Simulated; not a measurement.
InAs:

```
CELL_PARAMETERS angstrom
4.31140 0.00000 0.00000
-2.15570 3.73378 0.00000
0.00000 0.00000 7.08879
ATOMIC_POSITIONS crystal
In 0.33333 0.66667 0.00059
In 0.66667 0.33333 0.50059
As 0.33333 0.66667 0.37491
As 0.66667 0.33333 0.87491
```

Measurements of this composition are mostly on another form, of space group No. 216.

Base run:

```yaml
Program: an electronic-structure code
Functional: PBEsol
Potentials_or_basis: built-in PAW
Cutoff: "420 eV (not typed: the program's choice for these potentials)"
k_mesh: 7 × 7 × 4
Occupations: fermi-dirac, width 0.05 eV
Spin: no spin polarisation
```

Its results: band gap on the k mesh none (metal or under the smearing width); pressure -0.6 GPa.

Task: The run is repeated on the same cell with these changes: functional from PBEsol to RPBE. What comes out?

Result: Band gap on the k mesh none (metal or under the smearing width); pressure 3.6 GPa.

RPBE binds less tightly than PBEsol, so the same cell stands under more pressure.

Caveats: spin-orbit coupling is left out, which moves the levels of the heavy elements; the PAW data sets come from PBE, with cores solved anew for the run's functional, which leaves a small shift of forces and pressure; this crystal is a semiconductor, whose small gap the functional closes, so the metal is an error of the method.

Wall-clock times with 4 atoms in the input: RPBE band structure, 23 s; PBEsol band structure, 25 s. They ran on 2 threads of Intel Xeon at 2.5 GHz (Skylake/Cascade Lake). Launch command: `dft run input.yaml --threads 2 --pin off --max-ram 5632MiB --backend cpu --events-out ev --progress --plain --runs-dir out`. This isn't a like-for-like benchmark. The hosts were shared, so the times are rough. The program was a development build.
